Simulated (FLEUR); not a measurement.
# EuMn2P2 (P-3m1) in FLEUR: single point with PBEsol

Aim: the single point of EuMn2P2 with PBEsol.

All numbers are computed with FLEUR MaX-R8.1 (later development tree); they aren't measurements. Logs are shortened: lines on timing, memory, paths and dates and some standing lists are left out, and cuts for length are marked.

**What was measured.**

From “Magnetic phase crossover in strongly correlated EuMn2P2”, 2022, arxiv:2209.01707, for a bulk crystal of EuMn2P2: band gap 0.2 eV (from transport).

The runs below are set against these values where they give the same quantity.

### 1 Starting point

It takes space group P-3m1 (No. 164, trigonal). Conventional cell: a = 4.143 Å, b = 4.143 Å, c = 7.034 Å, α = 90.00°, β = 90.00°, γ = 120.00°. Eu (site symmetry -3m) has 6 P at 3.01 Å as nearest neighbours. Mn (site symmetry 3m) has 4 P at 2.53 to 2.54 Å as nearest neighbours. P (site symmetry 3m) is surrounded by 4 Mn at 2.53 to 2.54 Å.

### 2 Single point, PBEsol, collinear spin, ferromagnetic start

Input file inp.xml:

```xml
<?xml version="1.0" encoding="UTF-8" standalone="no"?>
<fleurInput fleurInputVersion="0.39">
   <comment>
      EuMn2P2                                                                                             
   </comment>
   <calculationSetup>
      <cutoffs Kmax="4.8" Gmax="14.9" GmaxXC="14.9" numbands="0"/>
      <scfLoop itmax="60" minDistance="0.00001" maxIterBroyd="15" imix="Anderson" alpha="0.05" precondParam="0.0" spinf="2.0" sdNocoIR="T"/>
      <coreElectrons ctail="T" frcor="F" kcrel="0" coretail_lmax="0"/>
      <xcFunctional name="PBEs" relativisticCorrections="F"/>
      <magnetism jspins="2"/>
      <soc l_soc="F" theta="0.0" phi="0.0" spav="F"/>
      <expertModes spex="0" secvar="F"/>
      <geometryOptimization l_f="T" forcealpha="1.0" forcemix="BFGS" epsdisp="0.0005" epsforce="0.0002"/>
      <ldaU l_linMix="F" mixParam="0.05" spinf="1.0"/>
   </calculationSetup>
   <cell>
      <bzIntegration valenceElectrons="69.0" mode="hist" fermiSmearingEnergy="0.00183747">
         <kPointListSelection listName="default-1"/>
         <!-- k-points included here -->
         <xi:include xmlns:xi="http://www.w3.org/2001/XInclude" href="kpts.xml"> </xi:include>
      </bzIntegration>
      <!-- symmetry operations included here -->
      <xi:include xmlns:xi="http://www.w3.org/2001/XInclude" href="sym.xml"> </xi:include>
      <bulkLattice scale="1.0">
         <bravaisMatrix>
            <row-1>    7.8291353342177992     0.0000000000000000     0.0000000000000000</row-1>
            <row-2>   -3.9145676671088996     6.7802300891388043     0.0000000000000000</row-2>
            <row-3>    0.0000000000000000     0.0000000000000000    13.2923335604363988</row-3>
         </bravaisMatrix>
[... 35 lines left out ...]
      <species name="Phosphorous (P)" element="P" atomicNumber="15">
         <mtSphere radius="2.04" gridPoints="687" logIncrement="0.017"/>
         <atomicCutoffs lmax="8" lnonsphr="8"/>
         <electronConfig flipSpins="F">
            <coreConfig>(1s1/2) (2s1/2)</coreConfig>
            <valenceConfig>(2p1/2) (2p3/2) (3s1/2) (3p1/2) (3p3/2)</valenceConfig>
            <stateOccupation state="(3p1/2)" spinUp="0.500000" spinDown="0.500000"/>
            <stateOccupation state="(3p3/2)" spinUp="1.000000" spinDown="1.000000"/>
         </electronConfig>
         <energyParameters s="3" p="3" d="3" f="4"/>
         <lo type="SCLO" l="1" n="2" eDeriv="0"/>
         <lo type="SCLO" l="0" n="3" eDeriv="2"/>
         <lo type="SCLO" l="2" n="3" eDeriv="2"/>
         <lo type="SCLO" l="3" n="4" eDeriv="2"/>
      </species>
   </atomSpecies>
   <atomGroups>
      <atomGroup species="Europium (7.000">
         <relPos label="                   1">.0000000000 .0000000000 .0000000000</relPos>
         <force calculate="T" relaxXYZ="TTT"/>
      </atomGroup>
      <atomGroup species="Manganese 4.001">
         <relPos label="                   2">-1.000/3.000 1.000/3.000 .3800000000</relPos>
         <relPos label="                   3">1.000/3.000 -1.000/3.000 -.3800000000</relPos>
         <force calculate="T" relaxXYZ="TTT"/>
      </atomGroup>
      <atomGroup species="Phosphorous (P)">
         <relPos label="                   4">-1.000/3.000 1.000/3.000 -.2600000000</relPos>
         <relPos label="                   5">1.000/3.000 -1.000/3.000 .2600000000</relPos>
         <force calculate="T" relaxXYZ="TTT"/>
      </atomGroup>
   </atomGroups>
   <output dos="F" band="F" slice="F">
      <checks vchk="F" cdinf="F"/>
      <bandDOS minEnergy="-.5*Htr" maxEnergy="0.5*Htr" sigma="0.015" storeEVData="T"/>
      <vacuumDOS vacdos="F" integ="F" star="F" nstars="0" locx1="0.0" locy1="0.0" locx2="0.0" locy2="0.0" nstm="0" tworkf="0.0"/>
      <unfoldingBand unfoldBand="F" supercellX="1" supercellY="1" supercellZ="1"/>
      <plotting iplot="0" polar="F">
         <plot TwoD="T" vec1="  1.0  0.0  0.0" vec2="  0.0  1.0  0.0" vec3="  0.0  0.0  1.0" zero="  0.0  0.0  0.0" file="plot"/>
      </plotting>
      <chargeDensitySlicing numkpt="0" minEigenval="0.0" maxEigenval="0.0" nnne="0" pallst="F"/>
      <specialOutput eonly="F"/>
      <moessbauerParams electricFieldGradient="T" isomerShift="T" coreHyperfine="T" valenceHyperfine="T"/>
      <magneticCircularDichroism mcd="F" energyLo="-10.0" energyUp="0.0"/>
   </output>
  <!-- We include the file relax.xml here to enable relaxations (see documentation) -->
  <xi:include xmlns:xi="http://www.w3.org/2001/XInclude" href="relax.xml"> <xi:fallback/> </xi:include>
</fleurInput>
```

Input file crystal.txt:

```
EuMn2P2
&input cartesian=F /
4.1430000000  0.0000000000  0.0000000000
-2.0715000000  3.5879432479  0.0000000000
0.0000000000  0.0000000000  7.0340000000
1.8897261246
1.0 1.0 1.0

5
63 0.0000000000  0.0000000000  0.0000000000 : 7.000
25 0.6666666667  0.3333333333  0.3800000000 : 4.001
25 0.3333333333  0.6666666667  0.6200000000 : 4.001
15 0.6666666667  0.3333333333  0.7400000000
15 0.3333333333  0.6666666667  0.2600000000

&kpt div1=8 div2=8 div3=4 gamma=T /
```

Potentials or basis: all-electron, FLAPW.

Run with:

```bash
$ inpgen -f crystal.txt -profile fastHighL
$ # inp.xml edited to the form shown
$ mpirun -n 4 fleur_MPI -pe_per_kpt 1
```

Output:

```text
Welcome to FLEUR        (www.flapw.de)
      MaX-Release 8.1          (www.max-centre.eu)

 ========== k-point set info ==========
 Selected k-point list: default-1
 k-point list type: mesh
 8 x 8 x 4
 Number of k points: 35

 ------------Calculation Setup---------------------------
 Number of MPI-tasks      :            4
 Number of PE/node        :            4
 Number of OMP-threads    :            1
 Using exactly            1  PE per kpt
 k-points in parallel     :            4
 pe's per k-point         :            1
 No of k-point loops      :            8
 Info/Warning             : your k-point parallelism is not fully load-balanced
 Using exactly            1  PE per kpt
 Using exactly            1  PE per kpt
 Using exactly            1  PE per kpt
 Eigenvalue solver        :       lapack
 Number of basis functions:         1511
 Approximate size of matrices (H+S) per k-point:         0.034 GB
 --------------------------------------------------------
 Iteration:     1   Distance:     108.08897907 me/bohr^3
 Iteration:     2   Distance:     104.89066370 me/bohr^3
 Iteration:     3   Distance:       9.34375658 me/bohr^3
 Iteration:     4   Distance:       7.81983010 me/bohr^3
 Iteration:     5   Distance:       3.79403866 me/bohr^3
 Iteration:     6   Distance:       3.69897625 me/bohr^3
 Iteration:     7   Distance:       2.22795453 me/bohr^3
 Iteration:     8   Distance:       3.06002835 me/bohr^3
 Iteration:     9   Distance:      11.35714345 me/bohr^3
 Iteration:    10   Distance:       9.40193722 me/bohr^3
[... 26 lines left out ...]
 Iteration:    37   Distance:       0.00105517 me/bohr^3
 Iteration:    38   Distance:       0.00068785 me/bohr^3
 Iteration:    39   Distance:       0.00219417 me/bohr^3
 Iteration:    40   Distance:       0.00099968 me/bohr^3
 Iteration:    41   Distance:       0.00010934 me/bohr^3
 Iteration:    42   Distance:       0.00003319 me/bohr^3
 Iteration:    43   Distance:       0.00003479 me/bohr^3
 Iteration:    44   Distance:       0.00001882 me/bohr^3
 Iteration:    45   Distance:       0.00001007 me/bohr^3
 Iteration:    46   Distance:       0.00000717 me/bohr^3

 Reset of history

 ********************************************************************
 Run finished successfully
 Stop message:
   Structural relaxation: new displacements generated
 ********************************************************************
```

Wall time 25 min (4 MPI ranks of Intel Xeon Platinum 8488C (Sapphire Rapids), shared host).

Results:

```yaml
Free_energy: -376795.5518 eV
Largest_force: 1.039 eV/Å
Band_gap_on_the_k_mesh: none (metal or under the smearing width)
Net_moment: 13.77 μB per cell
Site_moments: Eu +6.66; Mn +3.34; P -0.09 μB
Valence_electrons_inside_the_program's_atomic_spheres: Eu 14.83; Mn 13.48; P 8.84 (radii Eu 2.66, Mn 2.31, P 2.04 bohr)
```

Forces in eV/Å, atoms in the order of the input:
```
Eu   0.000  0.000  0.000
Mn   0.000  0.000  0.207
Mn   0.000  0.000 -0.207
P    0.000  0.000 -1.039
P    0.000  0.000  1.039
```

Levels at points of the mesh, in eV from the Fermi level:
Spin up:
| k point | band 38 | band 39 | band 40 | band 41 | band 42 | band 43 | band 44 | band 45 |
| --- | --- | --- | --- | --- | --- | --- | --- | --- |
| (0.00, 0.00, 0.00) | -0.33 | -0.15 | -0.15 | 1.23 | 1.39 | 1.46 | 1.46 | 2.09 |
| (0.00, 0.00, 0.50) | -0.33 | -0.29 | -0.05 | -0.05 | 0.94 | 0.94 | 2.18 | 2.66 |
| (0.00, 0.50, 0.00) | -0.37 | -0.36 | -0.34 | -0.20 | -0.18 | 0.06 | 1.93 | 3.82 |
| (0.00, 0.50, 0.50) | -0.42 | -0.37 | -0.34 | -0.33 | 0.43 | 0.77 | 1.34 | 3.19 |
Spin down:
```
           k point  band 25  band 26  band 27  band 28  band 29  band 30  band 31  band 32
(0.00, 0.00, 0.00)    -2.26    -2.14    -0.09    -0.09     1.17     1.26     1.26     1.89
(0.00, 0.00, 0.50)    -2.06    -2.06     0.14     0.14     0.95     0.95     1.25     1.41
(0.00, 0.50, 0.00)    -2.44    -2.08    -0.60     0.00     0.15     0.85     0.91     1.21
(0.00, 0.50, 0.50)    -2.26    -2.16    -0.07    -0.07    -0.06     0.51     1.11     1.17
```

Core levels (eV from the Fermi level):
```csv
atom,levels
1 Eu,"1s1/2 -48297.1, 2s1/2 -7923.7, 2p1/2 -7517.3, 2p3/2 -6869.7, 3s1/2 -1741.2, 3p1/2 -1565.6, 3p3/2 -1433.8, 4s1/2 -344.3, 3d3/2 -1129.7, 3d5/2 -1101.0, 4p1/2 -276.5, 4p3/2 -247.3, 4d3/2 -135.8, 4d5/2 -130.5"
2 Mn,"1s1/2 -6414.6, 2s1/2 -736.8, 2p1/2 -630.2, 2p3/2 -619.8"
3 Mn,"1s1/2 -6414.6, 2s1/2 -736.8, 2p1/2 -630.2, 2p3/2 -619.8"
4 P,"1s1/2 -2074.2, 2s1/2 -167.7"
5 P,"1s1/2 -2074.2, 2s1/2 -167.7"
```

Caveat: spin-orbit coupling is left out, which moves the levels of the heavy elements; without U or exact exchange the f levels are misplaced, which can close gaps and shift moments and volumes; only a ferromagnetic start was run, and an antiferromagnetic order may lie lower in energy; forces of over 1 eV/Å show positions far from the minimum, so gaps and moduli don't describe the material at rest.

### 3 Against experiment

Step 2. Measured gap of EuMn2P2: 0.2 eV (from transport; “Magnetic phase crossover in strongly correlated EuMn2P2”, 2022, arxiv:2209.01707). This calculation gives 0.00 eV (-0.20 eV). Spin-orbit coupling on Eu is left out. The value is that of PBEsol on a finite k mesh, which can miss the band edges, without temperature or zero-point motion. Semilocal functionals fall short of measured gaps as a rule. The run's magnetic order (collinear spin, ferromagnetic start) needn't be the measured crystal's.
